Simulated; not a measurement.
## CaF2 under changes of volume

One of the cells (14.167 Å³/atom); the others are scaled copies at fixed shape and fractional positions:

```
Ca F
1.0
     3.74957    0.00000    0.00000
     0.00000    3.74957    0.00000
     0.00000    0.00000    3.02289
Ca F
1 2
Direct
  0.00000 0.00000 0.50000
  0.50000 0.00000 0.00000
  0.00000 0.50000 0.00000
```

The cell comes from a database or a generator and needn't be the stable form of this composition.

* Program: an electronic-structure code
* Functional: r2SCAN
* Potentials or basis: all-electron LAPW, scalar-relativistic
* Cutoff: 232 eV (chosen from the basis error)
* Basis error allowed: 0.002 eV/atom
* k mesh: 7 × 7 × 9
* Occupations: fermi-dirac, width 0.05 eV
* Spin: no spin polarisation

| volume (Å³/atom) | energy over the lowest point (meV/atom) | pressure (GPa) | gap on the mesh (eV) |
| --- | --- | --- | --- |
| 13.317 | 1.39 | 1.8 | 5.87 |
| 13.600 | 0.00 | -0.2 | 5.87 |
| 13.883 | 1.79 | -1.8 | 5.87 |
| 14.167 | ? | ? | ? |
| 14.450 | 13.56 | -4.7 | 5.86 |
| 14.733 | 22.95 | -5.9 | 5.85 |
| 15.017 | 34.34 | -7.0 | 5.84 |

Question: What does the run at 14.167 Å³/atom give?

Answer: Energy over the lowest point 6.40 meV/atom; pressure -3.4 GPa; gap on the mesh 5.87 eV.

Worked out: A Birch-Murnaghan fit of order 3 (a polynomial in V^(-2/3)) to the other rows has its minimum at 13.58 Å³/atom with B0 = V·E''(V) = 87 GPa and B' = 4.7 at fixed shape and positions, which overstates the stiffness. It gives 6.43 meV/atom at 14.167 Å³/atom, against the run's 6.40, and -dE/dV = -3.4 GPa, against -3.4. A straight line through the other rows of the gap, of slope -0.248 eV per unit of ln V, gives 5.86 eV, against the run's 5.87.

Energies are extrapolated to zero smearing.

Caveats: an odd mesh through Γ misses points on the zone boundary, where band edges often lie.

The runs don't all hold the same shells in valence.

Timing: 7 timed runs behind this (r2SCAN single point; inputs of 3 atoms) took 6.6 to 6.8 s of wall time each (median 6.7 s), on 2 threads of Arm Neoverse V1. Launch command: `dft run input.yaml --threads 2 --pin off --max-ram 8192MiB --backend cpu --events-out ev --progress --plain --runs-dir out`. The hosts were shared, and the program was a development build.
